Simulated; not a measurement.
**Energy ranking of Cr₃Ge structures**

Theory: DFT PBE, scalar-relativistic, plane waves, PAW. All cells share a 420 eV cutoff and Γ-centred k meshes spaced at most about 0.3 Å⁻¹ (about 0.25 or finer for metals, 2π included). Spin is collinear in cells that carry moments; the others ran without spin or lost their moments.

The zero of energy is the elements' standard structures at the same level; no fitted shifts are applied.

These are static total energies at zero pressure. Larger cells and other orderings weren't all tried, so the list isn't exhaustive. A magnetic state wasn't ruled out in cells without spin, among them Pm-3n, Pm-3m. The magnetic state reached may not be the lowest.

Invented guesses and database cells were relaxed alike, and ends that match in structure, energy and magnetic state were merged. ΔE counts from the first row. Coordination counts Cr atoms around Ge (those within 1.25 times the shortest such distance or 1.15 times the sum of covalent radii). The ends were matched against large subsets of the Crystallography Open Database and the Materials Project, so a missing match doesn't prove that a structure is unreported.

```tsv
#	reached from	type and space group	atoms	Å³/atom	coordination	ΔE (meV/atom)	gap on mesh (eV)	moments	in databases
1	a Materials Project cell	A15, Pm-3n (No. 223)	8	12.0	Ge 12	0	0.00	none	Materials Project
2	Cu3Au (L1_2) type (Pm-3m)	Cu3Au (L1_2), Pm-3m (No. 221)	4	12.3	Ge 12	269	0.00	none	no match
3	random cell	Cmmm (No. 65)	4	15.4	Ge 8	949	0.00	none	no match
4	Li3N type (P6/mmm)	Li3N, P6/mmm (No. 191)	4	18.2	Ge 8	1105	0.00	opposed, unequal moments (Cr +3.3, Cr -0.3 μB)	no match
```

The lowest: Space group Pm-3n (No. 223), cubic, a = 4.583 Å. Cr is surrounded by 2 Cr at 2.29 Å, 4 Ge at 2.56 Å and 8 Cr at 2.81 Å; Ge is surrounded by 12 Cr at 2.56 Å. Its energy over the elements is −0.11 eV/atom. Whether it is stable depends on the other phases of the system, which aren't compared here. Materials Project cells can be hypothetical, and an observed structure of this formula, if there is one, may be missing.

```
Cr Ge
1.0
     4.58311    0.00000    0.00000
     0.00000    4.58311    0.00000
     0.00000    0.00000    4.58311
Cr Ge
6 2
Direct
  0.25000 0.00000 0.50000
  0.75000 0.00000 0.50000
  0.00000 0.50000 0.25000
  0.00000 0.50000 0.75000
  0.50000 0.75000 0.00000
  0.50000 0.25000 0.00000
  0.00000 0.00000 0.00000
  0.50000 0.50000 0.50000
```

The second: Space group Pm-3m (No. 221), cubic, a = 3.663 Å. Around Cr lie 4 Ge at 2.59 Å and 8 Cr at 2.59 Å; Ge has 12 Cr at 2.59 Å. Counting Cr atoms around Ge, the first and the second both have Ge 12. Cells relaxed within their symmetry can be saddle points.

```
Cr Ge
1.0
     3.66252    0.00000    0.00000
     0.00000    3.66252    0.00000
     0.00000    0.00000    3.66252
Cr Ge
3 1
Direct
  0.00000 0.50000 0.50000
  0.50000 0.00000 0.50000
  0.50000 0.50000 0.00000
  0.00000 0.00000 0.00000
```

Some candidate types were left out of the draw beforehand, so a known form may be missing.
